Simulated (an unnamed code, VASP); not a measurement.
## MgSn: VASP beside the unnamed code

```
Sn Mg
1.0
     0.00000    3.01664    3.01664
     3.01664    0.00000    3.01664
     3.01664    3.01664    0.00000
Sn Mg
1 1
Direct
  0.50000 0.50000 0.50000
  0.00000 0.00000 0.00000
```

Change from the starting cell: volume scaled by 1.02.

Alike in both runs: task single point; functional PBE; k mesh 8 × 8 × 8; occupations fermi-dirac, width 0.05 eV; no spin polarisation.

```csv
,VASP,unnamed code
version,VASP 6.6.1,unnamed code
potentials or method,"VASP PAW PBE potentials, release 64 (Sn_d, Mg)",unnamed-code PAW
plane-wave cutoff (eV),520,420
valence electrons in the cell,16,24
```

The unnamed code gave:

| Quantity | Value |
| --- | --- |
| gap on the k mesh at the Fermi level (eV) | none |
| pressure (GPa) | -0.8 |

Task: What did VASP give for the same quantities?

Result: gap on the k mesh at the Fermi level (eV): none; pressure (GPa): -0.9.

A gap of «none» marks a metal or a gap that the smearing closes. With one functional, cell and mesh, what is left measures potentials, basis and numerics. The two sets of potentials don't hold the same shells in valence.

How long it took:

- unnamed code: 0.7 s of wall time on 2 threads of an Arm Neoverse V2, started by `dft run input.yaml --threads 2 --pin off --max-ram 5120MiB --backend cpu --events-out ev --progress --plain --runs-dir out`.

Each time is that of a single run on a shared host, so it is rough. A time includes anything else that the run computed. The unnamed code was a development build. These times show the scale of the cost.
